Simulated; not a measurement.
# Straining SrCd

Computed with DFT PBEsol, scalar-relativistic, plane waves, PAW. Settings: 420 eV cutoff, 14×14×14 k-mesh, Gaussian smearing of 0.10 eV, no spin polarisation.

Reference structure (relaxed):

```xyz
2
Lattice="3.9798 0.0000 0.0000 0.0000 3.9798 0.0000 0.0000 0.0000 3.9798" Properties=species:S:1:pos:R:3 pbc="T T T"
Sr    1.9899    1.9899    1.9899
Cd    0.0000    0.0000    0.0000
```

Deformation: uniaxial strain along a, with the lengths of b and c and the atoms relaxed and the angles held, all within the symmetry that the strain leaves. Energies are extrapolated to zero smearing. Stress is positive in compression, on the Cartesian axes of the cell above.

```
strain (%)  ΔE (meV/atom) a (Å) b (Å) c (Å)  σxx (GPa)  σyy (GPa)  σzz (GPa)
      -6.0           11.7  3.741  4.055  4.055       1.88       0.00       0.00
      -4.0            5.2  3.821  4.028  4.028       1.30       0.00       0.00
      -2.0              ?  3.900      ?      ?          ?          ?          ?
      +0.0            0.0  3.980  3.980  3.980      -0.04      -0.04      -0.04
      +2.0              ?  4.059      ?      ?          ?          ?          ?
      +4.0            5.4  4.139  3.930  3.930      -1.31       0.00       0.00
      +6.0           11.3  4.219  3.903  3.903      -1.71       0.00       0.00
```

Question: Fill in the row at -2.0 %.

Answer: ΔE 1.3 meV/atom; b 4.001 Å; c 4.001 Å; σxx 0.67 GPa; σyy 0.01 GPa; σzz 0.01 GPa.

Question: Fill in the row at +2.0 %.

Answer: ΔE 1.4 meV/atom; b 3.954 Å; c 3.954 Å; σxx -0.70 GPa; σyy 0.00 GPa; σzz 0.00 GPa.

Wall time of the runs with 2 atoms in the input, where recorded: PBEsol single point, 1.9 s on one thread of AMD EPYC 9R45 (Zen 5); PBEsol cell relaxation (6 runs), 57 to 73 s each on one thread of Arm Neoverse V2. Launch command: `dft run input.yaml --threads 1 --pin off --max-ram 2560MiB --backend cpu --events-out ev --progress --plain --runs-dir out`. Each time covers all that its run computed. The hosts were shared, and the program was a development build.
